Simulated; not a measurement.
The system is ScF3.

```
Sc F
1.0
     4.01245    0.00000    0.00000
     0.00000    4.01245    0.00000
     0.00000    0.00000    4.01245
Sc F
1 3
Direct
  0.00000 0.00000 0.00000
  0.00000 0.00000 0.50000
  0.00000 0.50000 0.00000
  0.50000 0.00000 0.00000
```

Base run:

| Item | Value |
| --- | --- |
| Program | unnamed code |
| Functional | r2SCAN |
| Potentials or basis | built-in PAW |
| Cutoff | 500 eV |
| Density cutoff | 2000 eV |
| k mesh | 7 × 7 × 7 |
| Occupations | fermi-dirac, width 0.05 eV |
| Spin | no spin polarisation |
| Hubbard terms | Sc d U = 2 eV |

Its results: band gap on the k mesh 7.59 eV, indirect (least direct gap 8.09 eV); pressure 2.9 GPa.

After a change of settings the same cell gave: band gap on the k mesh 8.40 eV, indirect (least direct gap 8.94 eV); pressure 6.2 GPa. Which change was it?
A. functional from r2SCAN to LDA; cutoff from 500 eV to 420 eV; density cutoff from 2000 eV to 1680 eV; hubbard terms from Sc d U = 2 eV to none; hubbard projectors from ortho-atomic (the default) to none
B. hubbard terms from Sc d U = 2 eV to Sc d U = 6 eV
C. functional from r2SCAN to PBEsol; cutoff from 500 eV to 420 eV; density cutoff from 2000 eV to 1680 eV; hubbard terms from Sc d U = 2 eV to Sc d U = 6 eV
D. functional from r2SCAN to PBEsol; cutoff from 500 eV to 420 eV; density cutoff from 2000 eV to 1680 eV

B.

Caveats: odd divisions of the mesh miss points on the zone boundary, where band edges often lie, so the gap on the mesh can be too wide; the PAW data sets come from PBE, with cores solved anew for the run's functional, which leaves a small shift of forces and pressure; the density of states is complete only up to the lowest level of the last band computed.

Not every run made on this cell is shown here.

Timing: 9 timed runs behind this (inputs of 4 atoms) needed 2.4 to 8.2 s of wall time each (median 6.2 s), on 1 to 2 threads of various Arm Neoverse and Intel Xeon processors. For example: LDA band structure, 2.4 s on 2 threads; PBEsol+U band structure (4 runs), 5.5 to 8.2 s each on one thread; r2SCAN+U band structure, 8.1 s on 2 threads. Each time covers all that its run computed. The hosts were shared, and the program was a development build.
